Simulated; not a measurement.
## Na₂Si₂O₅: O-17 NMR of the central transition

Cell: an entry of the Crystallography Open Database (COD), its atoms then relaxed with PBE in this cell.

```xyz
36
Lattice="-5.9345 5.9345 3.5880 5.9345 -5.9345 3.5880 5.9345 5.9345 -3.5880" Properties=species:S:1:pos:R:3 pbc="T T T"
Na    4.1227    7.0009    2.5190
Na   -1.0664    4.1227    0.7250
Na    1.8118   -1.0664    6.1070
Na    1.0664    7.7463    0.7250
Na    1.8118    4.8681    2.8630
Na    1.0664    1.8118    1.0690
Na   -1.8118    7.0009    2.8630
Na    4.8681    4.1227   -2.5190
Si    4.4677    3.4866    1.2651
Si    2.4479    4.4677   -0.5289
Si    1.4668    2.4479    4.8531
Si    3.4866    1.4668    3.0591
Si    7.4013    2.4479    0.5289
Si    3.4866    7.4013   -1.2651
Si   -1.4668    3.4866    4.1169
Si    2.4479   -1.4668    2.3229
O     3.7476    2.0300    1.5459
O     3.9045    3.7476   -0.2481
O     8.1214   -2.0300    1.5459
O     2.0300    2.1869    3.3399
O     2.1869   -2.0300    3.8361
O     7.9645    2.1869    2.0421
O     3.7476    7.9645    0.2481
O     3.9045   -2.1869    2.0421
O     4.2824    4.6180    2.3727
O     1.3165    4.2824    0.5787
O     1.6521    1.3165    5.9607
O    -1.3165    7.5866    0.5787
O     1.6521    7.2510    3.0093
O    -1.3165    1.6521    1.2153
O    -1.6521    4.6180    3.0093
O     7.2510    4.2824   -2.3727
O     5.9345    2.9672    0.8970
O     2.9672    5.9345   -0.8970
O     0.0000    2.9672    4.4850
O     2.9672    0.0000    2.6910
```

Atoms are numbered from 1 in the order listed; like atoms form one site, named after its first atom.

Computed with an electronic-structure code: DFT, PBE, plane waves and PAW, scalar-relativistic, 420 eV cutoff, Γ-centred 4×4×4 k-points, Fermi–Dirac smearing 0.02 eV.

O-17 has I = 5/2 and Q = -25.58 mb (Pyykkö 2018); at 18.8 T its Larmor frequency is ν₀ = 108.6 MHz. Only the quadrupole interaction is simulated: positions count from each site's isotropic chemical shift, and J coupling is left out, as are shift anisotropy and dipolar coupling, which fast spinning averages.

Q: Simulate the second-order pattern (fast magic-angle spinning, Gaussian broadening 0.1 kHz) of site O33 (2 Si at 1.60 Å, angle 180°; also 2 Na at 3.09 Å).

A: The calculation gives C_Q = -5.83 MHz and η = 0.10, so ν_Q = 0.875 MHz and the centre of gravity lies at -17.4 ppm (-1.89 kHz).

offset (kHz), height and a bar:
```
   -4.921          0 
   -4.802          0 
   -4.682          4 #
   -4.563          6 ##
   -4.444          6 ##
   -4.325          6 ##
   -4.205          6 ##
   -4.086          6 ##
   -3.967          6 ##
   -3.847          7 ##
   -3.728          7 ##
   -3.609          7 ##
   -3.490          7 ##
   -3.370          7 ##
   -3.251          8 ##
   -3.132         14 ####
   -3.013         51 ###############
   -2.893         79 ########################
   -2.774         83 #########################
   -2.655         60 ##################
   -2.536         52 ################
   -2.416         48 ##############
   -2.297         45 ##############
   -2.178         44 #############
   -2.059         43 #############
   -1.939         43 #############
   -1.820         43 #############
   -1.701         44 #############
   -1.582         45 #############
   -1.462         46 ##############
   -1.343         49 ###############
   -1.224         53 ################
   -1.105         59 ##################
   -0.985         71 #####################
   -0.866        100 ##############################
   -0.747         96 #############################
   -0.628         69 #####################
   -0.508         20 ######
   -0.389          0 
   -0.270          0
```

At this cell the PBE pressure is 5 GPa, so with PBE the cell would grow if it were relaxed. The database positions were far from equilibrium, so the relaxed structure may not be the compound's real one.

The relaxation (7 steps) took 8.7 min of wall time (8.7 min of CPU time) and 1.4 GiB at its peak, on 1 thread of Arm Neoverse V1 (aarch64; 8 cores open to the job, memory cap 3.0 GiB, no GPU), a shared host with a load of 0.7 a core.
